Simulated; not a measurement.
The system is CuO.

```xyz
4
Lattice="1.9910 -2.1536 0.0000 1.9910 2.1536 0.0000 0.0000 0.0000 5.1559" Properties=species:S:1:pos:R:3 pbc="T T T"
Cu    0.9955   -1.0768    0.0000
Cu    0.9955    1.0768    2.5780
O     1.9910    0.0000    1.2890
O     1.9910    0.0000    3.8669
```

Measurements of this composition are mostly on another form, of space group No. 15.

Base run:

```yaml
Program: an electronic-structure code
Functional: PBEsol
Potentials_or_basis: built-in PAW
Cutoff: "420 eV (not typed: the program's choice for these potentials)"
k_mesh: 9 × 9 × 5
Occupations: fermi-dirac, width 0.05 eV
Spin: no spin polarisation
Hubbard_terms: Cu d U = 4.5 eV
```

Its results: band gap on the k mesh none (metal or under the smearing width); pressure -3.7 GPa.

Q: The run is repeated on the same cell with these changes: functional from PBEsol to LDA. What comes out?

A: Band gap on the k mesh none (metal or under the smearing width); pressure -9.8 GPa.

LDA binds more tightly than PBEsol, so the same cell stands under less pressure.

Caveats: the run has no spin polarisation; U without spin polarisation on a metal has little footing; the PAW data sets come from PBE, with cores solved anew for the run's functional, which leaves a small shift of forces and pressure.

Wall time of the runs with 4 atoms in the input: PBEsol+U band structure, 8.3 s; LDA+U band structure, 8.9 s. They ran on 2 threads of Arm Neoverse V1. Launch command: `dft run input.yaml --threads 2 --pin off --max-ram 5632MiB --backend cpu --events-out ev --progress --plain --runs-dir out`. This isn't a like-for-like benchmark. The hosts were shared, and the program was a development build.
